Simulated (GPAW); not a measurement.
Write an ASE script for GPAW 26.7.0 that does the following.

```yaml
Task: equation of state
Functional: BP86
Potentials_or_basis: PAW data sets generated in the run's folder for this functional
Cutoff: 600 eV
Basis: pw
k_mesh: 6 × 6 × 6
Occupations: fermi-dirac, width 0.05 eV
Spin: no spin polarisation
Maxiter: 150
Eos_scales: "[0.94, 0.96, 0.98, 1.0, 1.02, 1.04, 1.06]"
```

The structure of RbBr lies in RbBr.cif:

```cif
data_RbBr
_cell_length_a 6.85400000
_cell_length_b 6.85400000
_cell_length_c 6.85400000
_cell_angle_alpha 90.00000000
_cell_angle_beta 90.00000000
_cell_angle_gamma 90.00000000
_space_group_name_H-M_alt 'Fm-3m'
_space_group_name_Hall '-F 4 2 3'
_space_group_IT_number 225
loop_
_space_group_symop_operation_xyz
'x,y,z'
'-x,-y,-z'
'-y,x,z'
'y,-x,-z'
'-x,-y,z'
'x,y,-z'
'y,-x,z'
'-y,x,-z'
'x,-y,-z'
'-x,y,z'
'-y,-x,-z'
'y,x,z'
'-x,y,-z'
'x,-y,z'
'y,x,-z'
'-y,-x,z'
'z,x,y'
'-z,-x,-y'
'z,-y,x'
'-z,y,-x'
'z,-x,-y'
'-z,x,y'
'z,y,-x'
'-z,-y,x'
'-z,x,-y'
'z,-x,y'
'-z,-y,-x'
'z,y,x'
'-z,-x,y'
'z,x,-y'
'-z,y,x'
'z,-y,-x'
'y,z,x'
'-y,-z,-x'
'x,z,-y'
'-x,-z,y'
'-y,z,-x'
'y,-z,x'
'-x,z,y'
'x,-z,-y'
'-y,-z,x'
'y,z,-x'
'-x,-z,-y'
'x,z,y'
'y,-z,-x'
'-y,z,x'
'x,-z,y'
'-x,z,-y'
'x,y+1/2,z+1/2'
'-x,-y+1/2,-z+1/2'
'-y,x+1/2,z+1/2'
'y,-x+1/2,-z+1/2'
'-x,-y+1/2,z+1/2'
'x,y+1/2,-z+1/2'
'y,-x+1/2,z+1/2'
'-y,x+1/2,-z+1/2'
'x,-y+1/2,-z+1/2'
'-x,y+1/2,z+1/2'
'-y,-x+1/2,-z+1/2'
'y,x+1/2,z+1/2'
'-x,y+1/2,-z+1/2'
'x,-y+1/2,z+1/2'
'y,x+1/2,-z+1/2'
'-y,-x+1/2,z+1/2'
'z,x+1/2,y+1/2'
'-z,-x+1/2,-y+1/2'
'z,-y+1/2,x+1/2'
'-z,y+1/2,-x+1/2'
'z,-x+1/2,-y+1/2'
'-z,x+1/2,y+1/2'
'z,y+1/2,-x+1/2'
'-z,-y+1/2,x+1/2'
'-z,x+1/2,-y+1/2'
'z,-x+1/2,y+1/2'
'-z,-y+1/2,-x+1/2'
'z,y+1/2,x+1/2'
'-z,-x+1/2,y+1/2'
'z,x+1/2,-y+1/2'
'-z,y+1/2,x+1/2'
'z,-y+1/2,-x+1/2'
'y,z+1/2,x+1/2'
'-y,-z+1/2,-x+1/2'
'x,z+1/2,-y+1/2'
'-x,-z+1/2,y+1/2'
'-y,z+1/2,-x+1/2'
'y,-z+1/2,x+1/2'
'-x,z+1/2,y+1/2'
'x,-z+1/2,-y+1/2'
'-y,-z+1/2,x+1/2'
'y,z+1/2,-x+1/2'
'-x,-z+1/2,-y+1/2'
'x,z+1/2,y+1/2'
'y,-z+1/2,-x+1/2'
'-y,z+1/2,x+1/2'
'x,-z+1/2,y+1/2'
'-x,z+1/2,-y+1/2'
'x+1/2,y,z+1/2'
'-x+1/2,-y,-z+1/2'
'-y+1/2,x,z+1/2'
'y+1/2,-x,-z+1/2'
'-x+1/2,-y,z+1/2'
'x+1/2,y,-z+1/2'
'y+1/2,-x,z+1/2'
'-y+1/2,x,-z+1/2'
'x+1/2,-y,-z+1/2'
'-x+1/2,y,z+1/2'
'-y+1/2,-x,-z+1/2'
'y+1/2,x,z+1/2'
'-x+1/2,y,-z+1/2'
'x+1/2,-y,z+1/2'
'y+1/2,x,-z+1/2'
'-y+1/2,-x,z+1/2'
'z+1/2,x,y+1/2'
'-z+1/2,-x,-y+1/2'
'z+1/2,-y,x+1/2'
'-z+1/2,y,-x+1/2'
'z+1/2,-x,-y+1/2'
'-z+1/2,x,y+1/2'
'z+1/2,y,-x+1/2'
'-z+1/2,-y,x+1/2'
'-z+1/2,x,-y+1/2'
'z+1/2,-x,y+1/2'
'-z+1/2,-y,-x+1/2'
'z+1/2,y,x+1/2'
'-z+1/2,-x,y+1/2'
'z+1/2,x,-y+1/2'
'-z+1/2,y,x+1/2'
'z+1/2,-y,-x+1/2'
'y+1/2,z,x+1/2'
'-y+1/2,-z,-x+1/2'
'x+1/2,z,-y+1/2'
'-x+1/2,-z,y+1/2'
'-y+1/2,z,-x+1/2'
'y+1/2,-z,x+1/2'
'-x+1/2,z,y+1/2'
'x+1/2,-z,-y+1/2'
'-y+1/2,-z,x+1/2'
'y+1/2,z,-x+1/2'
'-x+1/2,-z,-y+1/2'
'x+1/2,z,y+1/2'
'y+1/2,-z,-x+1/2'
'-y+1/2,z,x+1/2'
'x+1/2,-z,y+1/2'
'-x+1/2,z,-y+1/2'
'x+1/2,y+1/2,z'
'-x+1/2,-y+1/2,-z'
'-y+1/2,x+1/2,z'
'y+1/2,-x+1/2,-z'
'-x+1/2,-y+1/2,z'
'x+1/2,y+1/2,-z'
'y+1/2,-x+1/2,z'
'-y+1/2,x+1/2,-z'
'x+1/2,-y+1/2,-z'
'-x+1/2,y+1/2,z'
'-y+1/2,-x+1/2,-z'
'y+1/2,x+1/2,z'
'-x+1/2,y+1/2,-z'
'x+1/2,-y+1/2,z'
'y+1/2,x+1/2,-z'
'-y+1/2,-x+1/2,z'
'z+1/2,x+1/2,y'
'-z+1/2,-x+1/2,-y'
'z+1/2,-y+1/2,x'
'-z+1/2,y+1/2,-x'
'z+1/2,-x+1/2,-y'
'-z+1/2,x+1/2,y'
'z+1/2,y+1/2,-x'
'-z+1/2,-y+1/2,x'
'-z+1/2,x+1/2,-y'
'z+1/2,-x+1/2,y'
'-z+1/2,-y+1/2,-x'
'z+1/2,y+1/2,x'
'-z+1/2,-x+1/2,y'
'z+1/2,x+1/2,-y'
'-z+1/2,y+1/2,x'
'z+1/2,-y+1/2,-x'
'y+1/2,z+1/2,x'
'-y+1/2,-z+1/2,-x'
'x+1/2,z+1/2,-y'
'-x+1/2,-z+1/2,y'
'-y+1/2,z+1/2,-x'
'y+1/2,-z+1/2,x'
'-x+1/2,z+1/2,y'
'x+1/2,-z+1/2,-y'
'-y+1/2,-z+1/2,x'
'y+1/2,z+1/2,-x'
'-x+1/2,-z+1/2,-y'
'x+1/2,z+1/2,y'
'y+1/2,-z+1/2,-x'
'-y+1/2,z+1/2,x'
'x+1/2,-z+1/2,y'
'-x+1/2,z+1/2,-y'
loop_
_atom_site_label
_atom_site_type_symbol
_atom_site_symmetry_multiplicity
_atom_site_Wyckoff_symbol
_atom_site_fract_x
_atom_site_fract_y
_atom_site_fract_z
_atom_site_occupancy
Rb1 Rb 4 a 0.0000000000 0.0000000000 0.0000000000 1
Br1 Br 4 b 0.5000000000 0.0000000000 0.0000000000 1
```

These files were run (other wordings do the same):

run.py

```python
import spglib
from ase import Atoms
from ase.eos import EquationOfState
from ase.io import Trajectory, read
from ase.units import GPa
from gpaw import GPAW, PW, setup_paths

setup_paths.insert(0, '.')

atoms = read('RbBr.cif')
cell, positions, numbers = spglib.find_primitive(
    (atoms.cell[:], atoms.get_scaled_positions(), atoms.numbers), symprec=1e-4)
atoms = Atoms(numbers, cell=cell, scaled_positions=positions, pbc=True)

traj = Trajectory('eos.traj', 'w')
volumes, energies = [], []
for x in [0.94, 0.96, 0.98, 1.0, 1.02, 1.04, 1.06]:
    a = atoms.copy()
    a.set_cell(atoms.cell * x**(1 / 3), scale_atoms=True)
    calc = GPAW(mode=PW(600),
                xc='GGA_X_B88+GGA_C_P86',
                kpts={'size': (6, 6, 6), 'gamma': True},
                occupations={'name': 'fermi-dirac', 'width': 0.05},
                nbands=16,
                convergence={'density': 1e-05, 'energy': 1e-05},
                maxiter=150,
                txt=f'eos-{x:.2f}.txt')
    a.calc = calc
    energies.append(a.get_potential_energy(force_consistent=True))
    volumes.append(a.get_volume())
    p = -a.get_stress()[:3].mean() / GPa
    calc.write(f'eos-{x:.2f}.gpw')
    traj.write(a)
    print(f'{x:.2f} {volumes[-1]:10.4f} A^3 {energies[-1]:14.6f} eV {p:9.3f} GPa', flush=True)

v0, e0, B = EquationOfState(volumes, energies, eos='birchmurnaghan').fit()
print(f'V0 = {v0:.4f} A^3, E0 = {e0:.6f} eV, B0 = {B / GPa:.2f} GPa')
```

Potentials or basis: PAW data sets generated in the run's folder for this functional, pw.

Run with:

```bash
$ gpaw-setup -f GGA_X_B88+GGA_C_P86 Br Rb
$ OMP_NUM_THREADS=1 python run.py
```

Results of the run:

The equilibrium volume is 43.15 Å³/atom (rough: see the caveat). The bulk modulus is 11.8 GPa (rough).

Caveat: the minimum lies near or beyond the end of the volumes run.

It took 73 s on 1 thread of Arm Neoverse V2, on a shared host, peak memory 0.23 GiB.
